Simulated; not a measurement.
# CaCo2As2 (I4/mmm): a series of runs

The runs below take CaCo2As2 through relaxation of cell and atoms, with r2SCAN.

Program: an electronic-structure code. These are calculated values, not measurements. Logs are shortened: lines on timing, memory, paths and dates and some standing lists are left out, and cuts for length are marked.

### Step 1. Starting point

It takes space group I4/mmm (No. 139, tetragonal). The conventional cell has a = 4.009 Å, b = 4.009 Å, c = 10.094 Å, α = 90.00°, β = 90.00°, γ = 90.00°. As (site symmetry 4mm) is surrounded by 4 Co at 2.31 Å. Co (site symmetry -4m2) is surrounded by 4 As at 2.31 Å. Ca (site symmetry 4/mmm) is surrounded by 8 As at 3.15 Å and 8 Co at 3.22 Å.

The cell is a database's computed one.

### Step 2. Relaxation of cell and atoms, r2SCAN, collinear spin, ferromagnetic start, target pressure 10 GPa, at which the enthalpy is minimised

input.yaml

```yaml
crystal:
  lattice:
    - [-2.0043614094, 2.0043614094, 5.0470084001]
    - [2.0043614094, -2.0043614094, 5.0470084001]
    - [2.0043614094, 2.0043614094, -5.0470084001]
  atoms:
    - { symbol: As, position: [0.63651616, 0.63651616, 0.0] }
    - { symbol: As, position: [0.36348384, 0.36348384, 0.0] }
    - { symbol: Co, position: [0.25, 0.75, 0.5], spin: 2.0 }
    - { symbol: Co, position: [0.75, 0.25, 0.5], spin: 2.0 }
    - { symbol: Ca, position: [0.0, 0.0, 0.0] }
hamiltonian:
  xc: r2scan
  pseudopotentials: { kind: paw }
magnetization:
  spin_polarized: true
kpoints:
  mp_grid: { grid: [9, 9, 9] }
scf:
  occupations: { method: fermi_dirac, width: 0.05 }
output:
  forces: true
  stress: true
  eigenvalues: true
  write_density: true
  write_potential: true
  elf: true
  volumetric_format: npy
relax:
  f_tol: 0.01
  max_steps: 40
  cell: { stress_tol: 0.05, p_target: 10.0 }
```

Potentials or basis: built-in PAW.

Run with:

```bash
> dft run input.yaml --threads 2 --pin off --max-ram 5632MiB --backend cpu --events-out ev --progress --plain --runs-dir out
```

The log of the run:

```text
Warning: RAYON_NUM_THREADS=2 ignored (pool sized by the plan → 2); use --threads N
Engine: dft, x86_64-unknown-linux-gnu
Pseudopotentials: kind: paw
Pseudopotential: As, paw, valence charge 15, recommended cutoff 500 eV (meta_gga), As.paw
Pseudopotential: Co, paw, valence charge 17, recommended cutoff 500 eV (meta_gga), Co.paw
Pseudopotential: Ca, paw, valence charge 10, recommended cutoff 500 eV (meta_gga), Ca.paw
Functional definition: r2SCAN
  parameter k0 = 0.174
  parameter k1 = 0.065
  parameter a1 = 4.9479
  exchange = r2scan_x(k0 = k0, k1 = k1, a1 = a1)
  correlation = r2scan_c
Crystal: 5 atoms, lattice volume = 81.105 Å³
Basis set: ecut = 500 eV, 2091 PW (Γ), exchange–correlation on 180×180×180 points (64 copies of the dense FFT grid, shifted against one another)
Bands: 47, of which v1, the nominal top of the filled ones, is band 37 counted from 1 (36 counted from 0)
Symmetry: 16 space group operations
Space group: I4/mmm (ITA 139), of the structure as read, at distance tolerance 4.3e-5 Å
Magnetic group: BNS 139.531 (UNI 1191), of the structure as read, at distance tolerance 4.3e-5 Å
k-points: 75 of 729
Non-local potential: As, projectors of the file, l = 0: 2, l = 1: 2, l = 2: 3, l = 3: 1
Non-local potential: Co, projectors of the file, l = 0: 3, l = 1: 2, l = 2: 3, l = 3: 1
Non-local potential: Ca, projectors of the file, l = 0: 3, l = 1: 2, l = 2: 2
PAW form: soft (Blöchl's): semilocal exchange-correlation on the pseudo side does not see the compensation charge
PAW frozen core: As, regenerated for the run's functional (the file was generated under x = pbe(κ = 0.804, μ = 0.2195149727645171), c = pbe(β = 0.06672455060314922))
PAW frozen core: Co, regenerated for the run's functional (the file was generated under x = pbe(κ = 0.804, μ = 0.2195149727645171), c = pbe(β = 0.06672455060314922))
PAW frozen core: Ca, regenerated for the run's functional (the file was generated under x = pbe(κ = 0.804, μ = 0.2195149727645171), c = pbe(β = 0.06672455060314922))
PAW one-centre angular grid: As, 590 points (default); XC on 160 Gauss nodes
PAW one-centre angular grid: Co, 590 points (default); XC on 160 Gauss nodes
PAW one-centre angular grid: Ca, 302 points (default); XC on 160 Gauss nodes
Initial density: superposition of atomic densities (chi_scale 0.1, normalization cell, long waves kept (reshape's long-wave potential 0.00 eV rms))
Starting moments: Σ|m| = 4 μB on 2 of 5 sites
Initial wavefunctions: pseudopotential atomic-orbital guess
Functional: x = r2scan, c = r2scan; τ floored in thin density (d = 2e-4 eV/Å³)
[... 131 lines left out ...]
Free energy (F): -21816.751550 eV
Harris-Foulkes:  -21816.751550 eV  (|F-HF|=3.64e-12)
Internal energy: -21816.731904 eV  (E = F + TS)
E sigma→0 (E₀):  -21816.741727 eV
Entropy (-TS):   -0.019646 eV (-3.929 meV/atom)
Fermi energy:    15.277260 eV
--- Per-component energies (eV) ---
  E_band       = -1068.505262
  E_kinetic    = 1410.156992
  E_local      = -11143.588766  (includes V_loc(G=0)·N_el)
  E_nonlocal   = -348.738148
  E_hartree    = 5226.444823
  E_xc         = -605.679992
  E_vxc        = -830.574994  (∫ρ·V_xc dr)
  E_paw        = -7619.742822  (= ΣΔE_a)
  E_vpaw       = -659.046695  (= ΣTr[D̂ρ^β])
  E_aug_tail   = 0.000056  (compensation charges beyond the density's cutoff)
  E_vtau       = 50.396398  (kinetic-family band-sum trace: ∫τ·v_τ [+ j·A + Jᵃ·Aᵃ] dr)
  E_ewald      = -8731.858154
  E_core_change = -3.725893  (= ΣΔE_core)
  E_smearing   = -0.019646  (= −TS)
  E_closure    = -0.000000  (closes the sum)
  Σ components = -21816.751550   (vs F -21816.751550, Δ=0.00e0)
--- Forces (eV/Å), atoms counted from 1 ---
  atom   1  As    -0.00000000    -0.00000000     0.00323816
  atom   2  As     0.00000000     0.00000000    -0.00323816
  atom   3  Co    -0.00000000     0.00000000    -0.00000000
  atom   4  Co     0.00000000    -0.00000000     0.00000000
  atom   5  Ca     0.00000000     0.00000000    -0.00000000
  max |Σ_I F_I| component: 1.01e-28 eV/Å
--- Stress (GPa, compression-positive) ---
        9.957370      -0.000000       0.000000
       -0.000000       9.957370      -0.000000
        0.000000      -0.000000       9.968611
  P = ⅓ Tr σ = 9.9611 GPa (99.611 kbar)
--- Band table (eV; the first three rows and the last of 150) ---
  k-point 0 ↑: bands = ["-83.5940", "-83.5844", "-45.6203", "-45.6203", "-45.5645", "-45.5645", "-45.2268", "-45.2144", "-27.0833", "-21.6087", "-21.5661", "-21.5661", "-21.5385", "-21.5385", "-21.5228", "-21.4879", "-21.4876", "-21.4731", "-21.4665", "-7.2903", "-7.2903", "-7.2559", "0.5689", "4.1305", "7.9596", "10.6910", "10.6910", "11.4394", "11.5217", "11.7619", "11.7619", "13.4269", "13.5231", "13.9999", "14.0184", "14.1183", "14.1183", "15.9663", "16.5334", "16.5334", "19.1782", "19.4829", "19.6006", "19.8794", "20.4390", "21.2059", "21.2059"]
  k-point 1 ↑: bands = ["-83.5934", "-83.5849", "-45.6212", "-45.6132", "-45.5719", "-45.5639", "-45.2261", "-45.2151", "-27.0818", "-21.6087", "-21.5667", "-21.5662", "-21.5389", "-21.5384", "-21.5226", "-21.4877", "-21.4870", "-21.4730", "-21.4667", "-7.3085", "-7.3007", "-7.2522", "0.7532", "4.1042", "8.1203", "10.3156", "10.6925", "11.2501", "11.5838", "11.6262", "11.8268", "13.3872", "13.4929", "13.6929", "13.8648", "14.0018", "14.4279", "15.2455", "15.9237", "17.6761", "19.3279", "19.4237", "20.2278", "20.7289", "20.8268", "21.2596", "21.2671"]
  k-point 2 ↑: bands = ["-83.5920", "-83.5863", "-45.6233", "-45.5951", "-45.5906", "-45.5623", "-45.2241", "-45.2168", "-27.0783", "-21.6087", "-21.5684", "-21.5667", "-21.5400", "-21.5380", "-21.5221", "-21.4871", "-21.4857", "-21.4726", "-21.4674", "-7.3455", "-7.3271", "-7.2430", "1.2170", "4.0565", "8.3731", "9.8283", "10.2241", "10.6929", "11.8277", "11.8612", "11.9553", "13.1640", "13.3049", "13.6053", "13.6084", "13.7522", "14.5663", "14.6496", "15.3143", "19.2483", "19.3481", "19.5530", "19.6369", "20.3444", "20.7644", "21.1723", "23.0432"]
  k-point 74 ↓: bands = ["-82.3708", "-82.3610", "-44.2899", "-44.2894", "-44.2893", "-44.2768", "-44.2326", "-44.2325", "-27.0771", "-21.6116", "-21.5668", "-21.5666", "-21.5348", "-21.5345", "-21.5228", "-21.4861", "-21.4797", "-21.4688", "-21.4687", "-7.2956", "-7.2804", "-7.2777", "1.8528", "2.0819", "9.2589", "10.9331", "11.2084", "11.2126", "11.3746", "12.3993", "13.1187", "13.7223", "14.3517", "14.4793", "14.7928", "15.6659", "16.3064", "17.0268", "17.4243", "18.2787", "18.5603", "18.9242", "19.2592", "19.3815", "20.1451", "20.2949", "22.0104"]
--- Relaxed structure (5 steps of the walk, 5 accepted, 1 SCFs on fresh bases) ---
  F+E_penalty+E_count = -21816.75154970 eV   max|allowed force component| = 3.238e-3 eV/Å   (the final SCF, on the basis selected at the relaxed cell)
  cell:  # Å, volume = 74.3409 Å³
    - [-1.953847773394337, 1.953847773394337, 4.868399496119097]
    - [1.953847773394337, -1.953847773394337, 4.868399496119097]
    - [1.953847773394337, 1.953847773394337, -4.868399496119097]
  atoms:
    - { symbol: As, position: [0.6314790339057288, 0.6314790339057288, 2.081164730840982e-34] }
    - { symbol: As, position: [0.3685209660942714, 0.3685209660942714, 2.3307656228576202e-34] }
    - { symbol: Co, position: [0.25, 0.7500000000000002, 0.5000000000000001] }
    - { symbol: Co, position: [0.7500000000000002, 0.25, 0.5000000000000001] }
    - { symbol: Ca, position: [-6.954822055283825e-19, -6.954822055283827e-19, -3.3950413060353296e-34] }
```

v_z.tsv:

```text
# z_ang	v_es[eV]	v_tot_up[eV]	v_tot_dn[eV]
# format = dft-planar-average/11
# xc	r2scan
# density_cutoff_ev	2000
# datasets	As=:simpson_from_first_knot:soft:shift=0	Co=:simpson_from_first_knot:soft:shift=0	Ca=:simpson_from_first_knot:soft:shift=0
# lattice	-1.953847773	1.953847773	4.868399496
# lattice	1.953847773	-1.953847773	4.868399496
# lattice	1.953847773	1.953847773	-4.868399496
# sites	5
# site	33	0.000000000	0.000000000	6.148584421
# site	33	0.000000000	-0.000000000	3.588214571
# site	27	1.953847773	-0.000000000	2.434199748
# site	27	-0.000000000	1.953847773	2.434199748
# site	20	-0.000000000	-0.000000000	-0.000000000
0.000000	8.214653e0	-4.863863e0	-5.034210e0
0.124398	8.210779e0	-4.825970e0	-5.037695e0
0.248795	8.201319e0	-4.750815e0	-5.013865e0
0.373193	8.192304e0	-4.699792e0	-4.911384e0
0.497590	8.193723e0	-4.668793e0	-4.736778e0
0.621988	8.215604e0	-4.588929e0	-4.543000e0
[... 37 lines left out ...]
5.349093	8.201319e0	-4.750815e0	-5.013865e0
5.473491	8.210779e0	-4.825970e0	-5.037695e0
```

It took 2.9 min on 2 threads of Intel Xeon 6975P-C (Granite Rapids), shared host; peak memory 1.3 GiB.

Results:

| Item | Value |
| --- | --- |
| Free energy | -21816.7515 eV |
| Relaxed volume | 14.87 Å³/atom |
| Relaxed cell | a = 5.598 Å, b = 5.598 Å, c = 5.598 Å, α = 139.14°, β = 139.14°, γ = 59.16° |
| Space group after relaxing (to 0.05 Å) | I4/mmm (No. 139) |
| Energy change on relaxing (the enthalpy is what falls) | +38.1 meV/atom |
| Ionic steps | 6 |
| Pressure after relaxing | 10.0 GPa |
| Largest force after relaxing | 0.003 eV/Å |
| Band gap on the k mesh | none (metal or under the smearing width) |
| Net moment | 1.47 μB per cell |
| Absolute moment | 1.78 μB per cell |
| Site moments | As +0.00; Co +0.77; Ca +0.00 μB |

Forces in eV/Å, atoms in the order of the input:
```
As   0.000  0.000  0.003
As   0.000  0.000 -0.003
Co   0.000  0.000  0.000
Co   0.000  0.000  0.000
Ca   0.000  0.000  0.000
```

Step by step:
| step | energy change (eV) | largest force (eV/Å) | volume (Å³) |
| --- | --- | --- | --- |
| 1 | 0.0000 | 0.0124 | 81.10 |
| 2 | 0.3077 | 0.6038 | 72.92 |
| 3 | 0.1547 | 0.0313 | 74.92 |
| 4 | 0.1820 | 0.0179 | 74.44 |
| 5 | 0.1883 | 0.0028 | 74.34 |
| 6 | 0.1906 | 0.0032 | 74.34 |

Final structure:
```cif
data_structure
_symmetry_space_group_name_H-M 'P 1'
_symmetry_Int_Tables_number 1
_cell_length_a 5.5979
_cell_length_b 5.5979
_cell_length_c 5.5979
_cell_angle_alpha 139.144
_cell_angle_beta 139.144
_cell_angle_gamma 59.156
_cell_volume 74.34
loop_
_atom_site_label
_atom_site_type_symbol
_atom_site_fract_x
_atom_site_fract_y
_atom_site_fract_z
_atom_site_occupancy
As1 As 0.63148 0.63148 0.00000 1
As2 As 0.36852 0.36852 0.00000 1
Co1 Co 0.25000 0.75000 0.50000 1
Co2 Co 0.75000 0.25000 0.50000 1
Ca1 Ca 0.00000 0.00000 0.00000 1
```

Caveat: the magnetic or orbital state may not be the lowest; the plane-wave basis is chosen anew once the cell has moved, so the energies of steps on either side of that aren't comparable; the PAW data sets come from PBE, with cores solved anew for the run's functional, which leaves a small shift of forces and pressure.

### Step 3. Relaxation of cell and atoms, r2SCAN, collinear spin, ferromagnetic start, target pressure 20 GPa, at which the enthalpy is minimised

Changes to input.yaml since step 2:

```diff
@@ -24,6 +24,2 @@
   eigenvalues: true
-  write_density: true
-  write_potential: true
-  elf: true
-  volumetric_format: npy
 relax:
@@ -31,2 +27,2 @@
   max_steps: 40
-  cell: { stress_tol: 0.05, p_target: 10.0 }
+  cell: { stress_tol: 0.05, p_target: 20.0 }
```

Potentials or basis: built-in PAW.

Run with:

```bash
> dft run input.yaml --threads 2 --pin off --max-ram 5632MiB --backend cpu --events-out ev --progress --plain --runs-dir out
```

Wall time 2.7 min (2 threads of Intel Xeon 6975P-C (Granite Rapids), shared host); peak memory 0.97 GiB.

Results (log left out):

- Free energy: -21816.3464 eV
- Relaxed volume: 13.99 Å³/atom
- Relaxed cell: a = 5.488 Å, b = 5.488 Å, c = 5.488 Å, α = 139.18°, β = 139.18°, γ = 59.10°
- Space group after relaxing (to 0.05 Å): I4/mmm (No. 139)
- Energy change on relaxing (the enthalpy is what falls): +119.2 meV/atom
- Ionic steps: 7
- Pressure after relaxing: 20.0 GPa
- Band gap on the k mesh: none (metal or under the smearing width)
- Net moment: 1.31 μB per cell
- Absolute moment: 1.61 μB per cell
- Site moments: As +0.00; Co +0.68; Ca +0.00 μB

The path:
```tsv
step	energy change (eV)	largest force (eV/Å)	volume (Å³)
1	0.0000	0.0124	81.10
2	0.4116	0.3579	71.61
3	0.6304	0.1779	69.64
4	0.5895	0.0026	69.95
5	0.5928	0.0029	69.95
6	0.5958	0.0006	69.93
7	0.5958	0.0006	69.93
```

Final structure:
```
CELL_PARAMETERS angstrom
-1.91361 1.91361 4.77401
1.91361 -1.91361 4.77401
1.91361 1.91361 -4.77401
ATOMIC_POSITIONS crystal
As 0.62867 0.62867 0.00000
As 0.37133 0.37133 0.00000
Co 0.25000 0.75000 0.50000
Co 0.75000 0.25000 0.50000
Ca 0.00000 0.00000 0.00000
```

Levels at points of the mesh, in eV from the Fermi level:
Spin up:
| k point | band 33 | band 34 | band 35 | band 36 | band 37 | band 38 | band 39 | band 40 | band 41 | band 42 |
| --- | --- | --- | --- | --- | --- | --- | --- | --- | --- | --- |
| (0.00, 0.00, 0.00) | -1.85 | -1.24 | -1.16 | -1.16 | -1.11 | 0.52 | 1.28 | 1.28 | 4.28 | 4.38 |
Spin down:
| k point | band 33 | band 34 | band 35 | band 36 | band 37 | band 38 | band 39 | band 40 |
| --- | --- | --- | --- | --- | --- | --- | --- | --- |
| (0.00, 0.00, 0.00) | -1.00 | -0.89 | -0.67 | -0.67 | 0.50 | 1.00 | 1.72 | 1.72 |

Caveat: the magnetic or orbital state may not be the lowest; the plane-wave basis is chosen anew once the cell has moved, so the energies of steps on either side of that aren't comparable; the PAW data sets come from PBE, with cores solved anew for the run's functional, which leaves a small shift of forces and pressure.

[end of part 1 of 2]
